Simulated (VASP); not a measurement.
A run of VASP 6.6.1:

Contents of INCAR:

```
ALGO     = Normal         # electronic algorithm
EDIFF    = 1E-7           # SCF threshold, eV
ENCUT    = 520            # plane-wave cutoff, eV
GGA      = PE             # functional
ISIF     = 2              # what is computed and relaxed
ISMEAR   = -1             # smearing method
LASPH    = True           # aspherical terms in the spheres
LCHARG   = True           # write CHGCAR
LELF     = True           # ELF
LREAL    = False          # projectors in reciprocal space
LVHAR    = True         
LWAVE    = False          # write WAVECAR
NBANDS   = 17             # bands
NELM     = 60             # most SCF steps
PREC     = Accurate       # precision mode
SIGMA    = 0.05           # smearing width, eV
```

The input KPOINTS:

```
k-points
0
Gamma
  9 9 9
```

File POSCAR:

```
TiOs
1.0
    3.0800000000      0.0000000000      0.0000000000
    0.0000000000      3.0800000000      0.0000000000
    0.0000000000      0.0000000000      3.0800000000
Os Ti
1 1
Direct
    0.0000000000      0.0000000000      0.0000000000
    0.5000000000      0.5000000000      0.5000000000
```

Potentials or basis: VASP PAW PBE potentials, release 64 (Os, Ti_sv).

The run is started by

```console
$ cat potpaw_PBE.64/Os/POTCAR potpaw_PBE.64/Ti_sv/POTCAR > POTCAR
$ mpirun -np 1 vasp_std > vasp.out
```

Hardware: 1 thread of Intel(R) Xeon(R) Platinum 8488C (Sapphire Rapids), on a shared host.

Task: Estimate the wall time of this run.

Result: Wall time 15 s on 1 thread of Intel(R) Xeon(R) Platinum 8488C (Sapphire Rapids), on a shared host, peak memory 0.14 GiB. Counts: scf iterations 15, k points 35.
